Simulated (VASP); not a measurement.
Crystal: BiClO.

```
Bi Cl O
1.0
     3.88197    0.00000    0.00000
     0.00000    3.88197    0.00000
     0.00000    0.00000    7.33513
Bi Cl O
2 2 2
Direct
  0.50000 0.00000 0.32780
  0.00000 0.50000 0.67220
  0.00000 0.50000 0.14846
  0.50000 0.00000 0.85154
  0.00000 0.00000 0.50000
  0.50000 0.50000 0.50000
```

Base run:

```yaml
Program: VASP 6.6.1
Functional: r2SCAN
Potentials_or_basis: VASP PAW PBE potentials, release 64 (Bi_d, Cl, O)
Cutoff: 520 eV
k_mesh: 8 × 8 × 4
Occupations: gaussian, width 0.03 eV
Spin: no spin polarisation
```

Its results: band gap on the k mesh 3.05 eV, indirect (least direct gap 3.44 eV); pressure 1.8 GPa; largest force 0.089 eV/Å.

**Question.** The run is repeated on the same cell with these changes: functional from r2SCAN to LDA; potentials or basis from VASP PAW PBE potentials, release 64 (Bi_d, Cl, O) to VASP PAW LDA potentials, release 64 (Bi_d, Cl, O). What comes out?

**Answer.** Band gap on the k mesh 2.49 eV, indirect (least direct gap 2.87 eV); pressure -2.8 GPa; largest force 0.167 eV/Å.

Caveats: spin-orbit coupling is left out, which as a rule narrows the gap of such compounds by several tenths of an eV; the PAW data sets were made with another functional, which shifts forces and pressure a little (some runs).

Wall times with 6 atoms in the input: LDA band structure, 2.7 min; r2SCAN band structure, 11 min. They ran on 2 MPI ranks of AMD EPYC 9R45 (Zen 5). Launch command: `mpirun -np 2 vasp_std > vasp.out`. Each time covers all that its run computed. The hosts were shared with other jobs, which can slow a run.
